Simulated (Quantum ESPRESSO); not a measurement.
The system is NbC (Niobocarbide).

```
Nb C
1.0
     0.00000    2.23455    2.23455
     2.23455    0.00000    2.23455
     2.23455    2.23455    0.00000
Nb C
1 1
Cartesian
  0.0000 0.0000 0.0000
  2.2346 2.2346 2.2346
```

Base run:

| Quantity | Value |
| --- | --- |
| Program | Quantum ESPRESSO 7.5 |
| Functional | PBEsol |
| Potentials or basis | SG15 PBE 1.2 |
| Cutoff | 1197 eV |
| Density cutoff | 4789 eV |
| k mesh | 10 × 10 × 10 |
| Occupations | fermi-dirac, width 0.05 eV |
| Spin | no spin polarisation |

Its results: band gap on the k mesh none (metal or under the smearing width); pressure -3.0 GPa.

Problem. The run is repeated on the same cell with these changes: functional from PBEsol to LDA. What comes out?

Solution. Band gap on the k mesh none (metal or under the smearing width); pressure -5.5 GPa.

LDA binds more tightly than PBEsol, so the same cell stands under less pressure.

Caveats: the potentials were made for another functional, which shifts forces and pressure.

Wall time of the runs with 2 atoms in the input: LDA band structure, 36 s; PBEsol band structure, 37 s. They ran on one thread of Arm Neoverse V2. The times give a sense of scale, and aren't a controlled comparison. The hosts were shared, so the times are rough.
